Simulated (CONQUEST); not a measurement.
# VO2 (Pnnm) in CONQUEST: reference runs, part 2 of 2

CONQUEST 1.3. The steps go on from the part before.

## 3. Single point, PBE, collinear spin, ferromagnetic start (atoms moved at random, drawn with an rms of 0.05 Å)

The input, Conquest_input:

```
IO.Title VO2
IO.Coordinates coords.dat
IO.FractionalAtomicCoords T
IO.Iprint 2
IO.Iprint_init 1
General.NumberOfSpecies 2
General.PseudopotentialType hamann
AtomMove.TypeOfRun static
AtomMove.FullStress T
Grid.GridCutoff 150
DM.SolutionMethod diagon
Diag.MPMesh T
Diag.GammaCentred T
Diag.MPMeshX 9
Diag.MPMeshY 6
Diag.MPMeshZ 6
Diag.kT 0.00183747
minE.SCTolerance 1e-6
SC.MaxIters 100
IO.AtomChargeOutput T
Spin.SpinPolarised T
Spin.FixSpin F
SC.LinearMixingFactor 0.3
SC.MaxPulay 8
%block ChemicalSpeciesLabel
1 50.940 V
2 16.000 O
%endblock
%block V
Atom.SpinNeUp 7.5000
Atom.SpinNeDn 5.5000
%endblock
%block O
Atom.SpinNeUp 3.0000
Atom.SpinNeDn 3.0000
%endblock
```

The input, coords.dat:

```
    5.7400620008     0.0000000000     0.0000000000
    0.0000000000     8.4636184396     0.0000000000
    0.0000000000     0.0000000000     8.5595371582
6
  0.9961070000   0.4928110000   0.5018920000 1 T T T
  0.5114660000   0.9928440000   0.0035220000 1 T T T
  0.9974500000   0.7948330000   0.1794750000 2 T T T
  0.0145150000   0.2057500000   0.8033690000 2 T T T
  0.5084920000   0.7160680000   0.6947690000 2 T T T
  0.4993130000   0.2957780000   0.3084280000 2 T T T
```

Potentials or basis: PseudoDojo NC PBE, DZP, grid cutoff 150 Ha.

Command:

```sh
$ OMP_NUM_THREADS=1 Conquest
```

The program printed:

```text
Simulation cell dimensions:     5.7401 a0 x     8.4636 a0 x     8.5595 a0

      Atomic coordinates (a0)
         Atom         X         Y         Z  Species
            1    5.7177    4.1710    4.2960        1
            2    2.9358    8.4031    0.0301        1
            3    5.7254    6.7272    1.5362        2
            4    0.0833    1.7414    6.8765        2
            5    2.9188    6.0605    5.9469        2
            6    2.8661    2.5034    2.6400        2

         Monkhorst-Pack mesh:   9 x   6 x   6 gamma-centred
        This calculation includes non-local pseudopotentials,
         with a maximum core radius of      7.77591621

    Job title: VO2
    Job to be run: static calculation

    Ground state search:
      Support functions represented with PAO basis
      1:1 PAO to SF mapping
      Spin-polarised electrons; population difference free
      Solving for the K matrix using diagonalisation
      Using Fermi-Dirac smearing

    Integration grid size:     32 x   48 x   48

    Integration grid spacing:  0.179 a0 x 0.176 a0 x 0.178 a0

    Number of species:  2
    --------------------------------------------------------
    |   #  mass (au)  Charge (e)  SF Rad (a0)  NSF  Label  |
    --------------------------------------------------------
    |   1     50.940      13.000        8.072   19  V      |
    |   2     16.000       6.000        5.202   13  O      |
    --------------------------------------------------------
          SCF tolerance:                 0.00000100
          SCF iterations:               100

    The functional used will be GGA PBE96

           radial cut-off to be used is taken to be max PAO cut-off radius for this species:    7.775916

           greatest ang. mom. for making density from PAOs:  2

           radial cut-off to be used is taken to be max PAO cut-off radius for this species:    4.914330

           greatest ang. mom. for making density from PAOs:  2
    Minimum blocs/proc is     1152. Maximum blocs/proc is     1152
    set_atom_dens: In set_atomic_density, electrons (spin=1):      27.000000000000
    set_atom_dens: In set_atomic_density, electrons (spin=2):      23.000000000000
 matrix_size & matrix_size_padH =           90          90

    Screened ion int: energy:    -167.061171031131 Ha

    new_SC_potl: Starting.  Tolerance:  0.10000E-05

    PulayMixSC: Starting Pulay mixing, A_up =  0.300 A_dn =  0.300
    PulayMixSC: Spin populations are to be relaxed.
          Harris-Foulkes Energy            :      -214.142075432482585 Ha
          GroundState Energy (E-(1/2)TS)   :      -214.142748574738363 Ha
          Free Energy (E-TS)               :      -214.143421716994141 Ha
          DFT Total Energy                 :      -213.125868999016774 Ha
          Total number of electrons        :        50.000000000000753
          Number of electrons spin up      :        27.000000000000462
          Number of electrons spin down    :        23.000000000000291
          Spin polarisation (NeUP - NeDN)  :         4.000000000000171
    PulayMixSC: Pulay iteration     1 residual:              0.10929E-01
          Harris-Foulkes Energy            :      -213.935843966787218 Ha
          GroundState Energy (E-(1/2)TS)   :      -213.936570643595076 Ha
          Free Energy (E-TS)               :      -213.937297320402934 Ha
          DFT Total Energy                 :      -213.569343765244923 Ha
          Total number of electrons        :        50.000004167588507
          Number of electrons spin up      :        26.700002278024058
          Number of electrons spin down    :        23.300001889564449
          Spin polarisation (NeUP - NeDN)  :         3.400000388459610
    PulayMixSC: Pulay iteration     2 residual:              0.66508E-02
          Harris-Foulkes Energy            :      -213.919365064555308 Ha
          GroundState Energy (E-(1/2)TS)   :      -213.919906655351241 Ha
          Free Energy (E-TS)               :      -213.920448246147174 Ha
          DFT Total Energy                 :      -213.623538086623682 Ha
          Total number of electrons        :        50.000005916251084
          Number of electrons spin up      :        26.568250837721330
          Number of electrons spin down    :        23.431755078529758
          Spin polarisation (NeUP - NeDN)  :         3.136495759191572
    PulayMixSC: Pulay iteration     3 residual:              0.60005E-02
          Harris-Foulkes Energy            :      -213.915602223088058 Ha
          GroundState Energy (E-(1/2)TS)   :      -213.916145227945321 Ha
          Free Energy (E-TS)               :      -213.916688232802613 Ha
          DFT Total Energy                 :      -213.656870766336340 Ha
          Total number of electrons        :        50.000006853915863
          Number of electrons spin up      :        26.502906557241896
          Number of electrons spin down    :        23.497100296673967
          Spin polarisation (NeUP - NeDN)  :         3.005806260567930
    PulayMixSC: Pulay iteration     4 residual:              0.57027E-02
          Harris-Foulkes Energy            :      -213.919461931285895 Ha
          GroundState Energy (E-(1/2)TS)   :      -213.920239987206713 Ha
          Free Energy (E-TS)               :      -213.921018043127532 Ha
          DFT Total Energy                 :      -213.797360074921869 Ha
          Total number of electrons        :        50.000012802481038
          Number of electrons spin up      :        26.101660276126669
[... 79 lines left out ...]
          Total number of electrons        :        50.000013323948274
          Number of electrons spin up      :        25.999991747134082
          Number of electrons spin down    :        24.000021576814191
          Spin polarisation (NeUP - NeDN)  :         1.999970170319891
    PulayMixSC: Pulay iteration    14 residual:              0.11251E-04
          Harris-Foulkes Energy            :      -213.903267584357337 Ha
          GroundState Energy (E-(1/2)TS)   :      -213.904097435459875 Ha
          Free Energy (E-TS)               :      -213.904927286562412 Ha
          DFT Total Energy                 :      -213.903267000982567 Ha
          Total number of electrons        :        50.000013305983806
          Number of electrons spin up      :        25.999885474285627
          Number of electrons spin down    :        24.000127831698180
          Spin polarisation (NeUP - NeDN)  :         1.999757642587447
    PulayMixSC: Pulay iteration    15 residual:              0.89802E-05
          Harris-Foulkes Energy            :      -213.903267845051005 Ha
          GroundState Energy (E-(1/2)TS)   :      -213.904097523933984 Ha
          Free Energy (E-TS)               :      -213.904927202816964 Ha
          DFT Total Energy                 :      -213.903267832344625 Ha
          Total number of electrons        :        50.000013592134849
          Number of electrons spin up      :        26.000022963011777
          Number of electrons spin down    :        23.999990629123076
          Spin polarisation (NeUP - NeDN)  :         2.000032333888701
    PulayMixSC: Pulay iteration    16 residual:              0.17441E-05
          Harris-Foulkes Energy            :      -213.903267985965641 Ha
          GroundState Energy (E-(1/2)TS)   :      -213.904097625729577 Ha
          Free Energy (E-TS)               :      -213.904927265493512 Ha
          DFT Total Energy                 :      -213.903267984902016 Ha
          Total number of electrons        :        50.000013720205835
          Number of electrons spin up      :        26.000046179600318
          Number of electrons spin down    :        23.999967540605518
          Spin polarisation (NeUP - NeDN)  :         2.000078638994800
    PulayMixSC: Pulay iteration    17 residual:              0.86487E-06
    PulayMixSC: Reached SCF tolerance of  0.86487E-06 after     17 iterations
      | Number of electrons (u/d)=        26.000046       23.999968
      |* band energy as 2Tr[K.H] =       -49.146967614482506 Ha
      |  screened ion-ion energy =      -167.061171031130783 Ha
      |  Ha correction           =         0.192882882915621 Ha
      |  XC correction           =         2.111977338841609 Ha
      | GS Energy as E-(1/2)TS   =      -213.904097625729577 Ha
      | Free Energy as E-TS      =      -213.904927265493512 Ha
      |* Harris-Foulkes energy   =      -213.903267985965641 Ha
      |* DFT total energy        =      -213.903267984902016 Ha
      |  estimated accuracy      =        -0.000000001063626 Ha

    force: Forces on atoms (Ha/a0)
    force:  Atom   X              Y              Z
    force:     1   0.0000539238   0.0008055027   0.0040621466
    force:     2  -0.0031343502   0.0017426581  -0.0051816361
    force:     3   0.0051966247   0.0014590871   0.0077224163
    force:     4  -0.0035394869   0.0034851513   0.0011654776
    force:     5  -0.0002301019  -0.0112174961  -0.0115974259
    force:     6   0.0021700715   0.0067596517   0.0015326713

    force: Maximum force :        0.01159743(Ha/a0) on atom         5 in z direction
    force: Force Residual:        0.00898890 Ha/a0
    force: Total stress:         15.20967388     0.33884669    -0.31151777 GPa
                             0.33884669     0.96513559    -0.27545549
                            -0.31151777    -0.27545549     0.22929792
    force: Average pressure:     -5.46803579 GPa

    force: Finished force
    get_E_and_F: Change in energy during last step of electronic optimisation: -0.14091E-06

    BIBLIOGRAPHY: Please consider citing the following references in the conquest.bib file

    CONQUEST:         Bowler2002pt, Miyazaki2004, Nakata2020
    Basis:            Bowler2019
    DM:               Bowler:2006xr
    Pseudopotentials: Hamann2013, Bowler2019
    XC functional:    Perdew1996
```

Run time: 14 min. Hardware: 1 thread of AMD EPYC 7B13 (Zen 3), shared host; peak memory 1.1 GiB.

Results:

| Item | Value |
| --- | --- |
| Pressure | -5.5 GPa |
| Band gap on the k mesh | none (metal or under the smearing width) |
| Net moment | 2.00 μB per cell |
| Site moments | V +1.31, +1.20; O -0.12, -0.13 μB |
| Mulliken charges | V +1.67, +1.70; O -0.85, -0.83, -0.86 e |

Stress tensor (GPa, compression positive):
```
-15.21  -0.34   0.31
 -0.34  -0.97   0.28
  0.31   0.28  -0.23
```

Caveat: Mulliken charges move with the basis; the basis of atomic orbitals isn't converged, which shifts pressures, moduli and gaps; semilocal functionals often make such compounds metallic where correlation or magnetic order opens a gap, which also shifts bond lengths.
